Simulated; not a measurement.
## AlP: a jump of Si

Computed with DFT PBEsol, scalar-relativistic, plane waves, PAW. Run with 420 eV cutoff, 2×2×2 k-mesh, Gaussian smearing of 0.02 eV, no spin polarisation.

In a supercell of 32 host sites, Si trades places with a neighbouring P vacancy, moving 3.86 Å between the relaxed ends. Climbing-image nudged elastic band at fixed cell with images 0 (start) to 4 (end), the path measured over all atoms, converged to 0.05 eV/Å; the order of the saddle wasn't checked, and the small cell leaves errors of about a tenth of an eV.

Command:

```bash
dft run input.yaml --threads 4 --pin off --max-ram 10240MiB --backend cpu --events-out ev --progress --plain --runs-dir out
```

Input:

```yaml
crystal:
  lattice:
    - [3.8616872922, -6.6886385929, 0.0]
    - [-7.7233745843, -1.0e-10, 0.0]
    - [0.0, 0.0, -12.6792606196]
  atoms:
    - { symbol: Al, position: [0.1689178522, 0.3378357043, 0.5095330356] }
    - { symbol: Al, position: [0.1639105502, 0.3278211004, 0.9976857631] }
    - { symbol: Al, position: [0.6830804655, 0.3661609309, 0.4774740968] }
    - { symbol: Al, position: [0.6656575532, 0.3313151064, 1.0014125675] }
    - { symbol: Al, position: [0.1793902454, 0.8479952121, 0.5018176456] }
    - { symbol: Al, position: [0.153995167, 0.8214675102, 1.0008194485] }
    - { symbol: Al, position: [0.6686049667, 0.8479952121, 0.5018176456] }
    - { symbol: Al, position: [0.6674723432, 0.8214675102, 1.0008194485] }
    - { symbol: Al, position: [0.2781300793, 0.1412564146, 0.2429371603] }
    - { symbol: Al, position: [0.3401781652, 0.1702849718, 0.7472643517] }
    - { symbol: Al, position: [0.8631263354, 0.1412564146, 0.2429371603] }
    - { symbol: Al, position: [0.8301068066, 0.1702849718, 0.7472643517] }
    - { symbol: Al, position: [0.3370833923, 0.6741667846, 0.2425040566] }
    - { symbol: Al, position: [0.3351994301, 0.6703988603, 0.7538149923] }
    - { symbol: Al, position: [0.8108848774, 0.6217697549, 0.2742724287] }
    - { symbol: Al, position: [0.8343063367, 0.6686126733, 0.7472437042] }
    - { symbol: Si, position: [0.1766729222, 0.3533458445, 0.32076799] }
    - { symbol: P, position: [0.1657626048, 0.3315252096, 0.809264853] }
    - { symbol: P, position: [0.6692235518, 0.3384471035, 0.8146617236] }
    - { symbol: P, position: [0.1627272408, 0.8254512815, 0.3144279525] }
    - { symbol: P, position: [0.1648732888, 0.8362528843, 0.8127985147] }
    - { symbol: P, position: [0.6627240407, 0.8254512815, 0.3144279525] }
    - { symbol: P, position: [0.6713795955, 0.8362528843, 0.8127985147] }
    - { symbol: P, position: [0.329374869, 0.1573075068, 0.0599574403] }
    - { symbol: P, position: [0.355792215, 0.1845138382, 0.5585873062] }
    - { symbol: P, position: [0.8279326378, 0.1573075068, 0.0599574403] }
    - { symbol: P, position: [0.8287216233, 0.1845138382, 0.5585873062] }
    - { symbol: P, position: [0.331684633, 0.6633692659, 0.0561458157] }
    - { symbol: P, position: [0.33771027, 0.67542054, 0.5675015298] }
    - { symbol: P, position: [0.8259583119, 0.6519166239, 0.0779791557] }
    - { symbol: P, position: [0.8427509624, 0.6855019248, 0.5599752079] }
basis:
  ecutwfc: 420
  xc_grid: 2
kpoints:
  mp_grid: { grid: [2, 2, 2], shift: [0.0, 0.0, 0.0] }
hamiltonian:
  xc: pbesol
scf:
  occupations: { method: gaussian, width: 0.02 }
output:
  forces: true
neb:
  images: 3
  f_tol: 0.05
  max_iterations: 70
  order_check: false
  final_atoms:
    - { symbol: Al, position: [0.183080316, 0.366160632, 0.4774739945] }
    - { symbol: Al, position: [0.1656576022, 0.3313152043, 1.0014127883] }
    - { symbol: Al, position: [0.6689179271, 0.3378358542, 0.5095328722] }
    - { symbol: Al, position: [0.6639105931, 0.3278211861, 0.9976858221] }
    - { symbol: Al, position: [0.168605042, 0.8479951859, 0.5018176355] }
    - { symbol: Al, position: [0.1674724766, 0.8214674921, 1.0008194813] }
    - { symbol: Al, position: [0.6793901439, 0.8479951859, 0.5018176355] }
    - { symbol: Al, position: [0.6539950154, 0.8214674921, 1.0008194813] }
    - { symbol: Al, position: [0.3631264405, 0.1412562834, 0.242937112] }
    - { symbol: Al, position: [0.3301067737, 0.1702850437, 0.7472643609] }
    - { symbol: Al, position: [0.7781298429, 0.1412562834, 0.242937112] }
    - { symbol: Al, position: [0.84017827, 0.1702850437, 0.7472643609] }
    - { symbol: Al, position: [0.3108848759, 0.6217697517, 0.2742725797] }
    - { symbol: Al, position: [0.3343062731, 0.6686125461, 0.7472438254] }
    - { symbol: Al, position: [0.8370834134, 0.6741668268, 0.2425038868] }
    - { symbol: Al, position: [0.8351994004, 0.6703988009, 0.7538149881] }
    - { symbol: Si, position: [-0.3233269371, 0.3533461257, 0.3207679682] }
    - { symbol: P, position: [0.1692235364, 0.3384470729, 0.8146619268] }
    - { symbol: P, position: [0.6657625982, 0.3315251965, 0.8092648704] }
    - { symbol: P, position: [0.1627239228, 0.8254511417, 0.3144279061] }
    - { symbol: P, position: [0.171379617, 0.8362529329, 0.8127985545] }
    - { symbol: P, position: [0.6627272189, 0.8254511417, 0.3144279061] }
    - { symbol: P, position: [0.6648733159, 0.8362529329, 0.8127985545] }
    - { symbol: P, position: [0.3279325973, 0.1573074981, 0.0599573606] }
    - { symbol: P, position: [0.328721807, 0.1845138975, 0.5585872217] }
    - { symbol: P, position: [0.8293749008, 0.1573074981, 0.0599573606] }
    - { symbol: P, position: [0.8557920905, 0.1845138975, 0.5585872217] }
    - { symbol: P, position: [0.3259583137, 0.6519166274, 0.0779793059] }
    - { symbol: P, position: [0.3427509342, 0.6855018685, 0.5599752641] }
    - { symbol: P, position: [0.8316846904, 0.6633693808, 0.0561457564] }
    - { symbol: P, position: [0.8377103212, 0.6754206424, 0.567501446] }
```

Course of the band:

```
iteration largest band force (eV/Å) climbing image energies over image 0 (eV)
        1                     14.586            none  0.000 2.845 6.392 2.845 0.000
        2                      3.877            none  0.000 1.113 2.074 1.113 0.000
        3                      1.879            none  0.000 0.822 1.312 0.822 0.000
        4                      0.520            none  0.000 0.632 1.083 0.632 0.000
        5                      0.222               2  0.000 0.590 1.024 0.590 0.000
        6                      0.140               2  0.000 0.588 1.012 0.587 0.000
        7                      0.235               2  0.000 0.589 1.003 0.577 0.000
        8                      0.290               2  0.000 0.603 1.001 0.564 0.000
        9                      0.153               2  0.000 0.576 1.005 0.591 0.000
       10                      0.144               2  0.000 0.529 1.008 0.636 0.000
       11                      0.044               2  0.000 0.558 1.008 0.610 0.000
```

Final band:

```csv
image,path (Å),E − E(0) (eV),Si x (Å),Si y (Å),Si z (Å),force on Si (eV/Å)
0,0.00,0.000,-2.047,-1.182,-4.067,0.00
1,1.26,0.558,-2.590,-0.504,-4.107,0.95
2,2.53,1.008,-3.325,0.272,-4.237,0.04
3,3.84,0.610,-3.646,1.317,-4.112,0.96
4,5.15,0.000,-3.978,2.163,-4.067,0.00
```

Barrier 1.01 eV. It took 5.7 min on 4 threads of Arm Neoverse V2, on a shared host, peak memory 2.8 GiB.